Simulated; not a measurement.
Band structure of YSi2

```
Y Si
1.0
     3.83000    0.00000    0.00000
    -1.91500    3.31688    0.00000
     0.00000    0.00000    4.14000
Y Si
1 2
Direct
  0.00000 0.00000 0.00000
  0.33333 0.66667 0.50000
  0.66667 0.33333 0.50000
```

Atoms are numbered in the order listed.

The cell comes from COD entry 4344493, which wasn't checked; take it as a given geometry.

Spin polarisation is left out, and whether a magnetic state lies lower isn't shown here.

Level of theory: DFT, PBE, all-electron LAPW, scalar-relativistic.

The runs use a Γ-centred 12×12×10 k mesh, Fermi–Dirac smearing of 0.05 eV, basis error target 1 meV/atom, no spin polarisation.

Points in fractions of the reciprocal vectors of this cell: Γ (0, 0, 0), M (0.5, 0, 0), K (0.333, 0.333, 0), A (0, 0, 0.5), L (0.5, 0, 0.5), H (0.333, 0.333, 0.5). The path joins them by straight lines in the order Γ–M–K–Γ–A–L–H–A–L; legs that retrace an earlier one aren't tabulated. Energies are in eV from the Fermi level.

Question: List the levels at K between -5 and 1 eV.

Answer: -2.39 (×2), 0.89 (×2).

Question: List the levels at L between -5 and 1 eV.

Answer: -4.81, -3.60, -3.35, -0.33.

Question: List the levels at Γ between -5 and 1 eV.

Answer: -3.38 (×2), -3.21, -2.03, 0.12.

Question: What is the band gap?

Answer: none: with an odd electron count and no spin polarisation the bands can't all be full, a metal in this set-up (spin order or a larger cell could open a gap).

The run behind this (3 atoms in its input) needed 36 s of wall time on one thread (processor not recorded). The program was a development build.
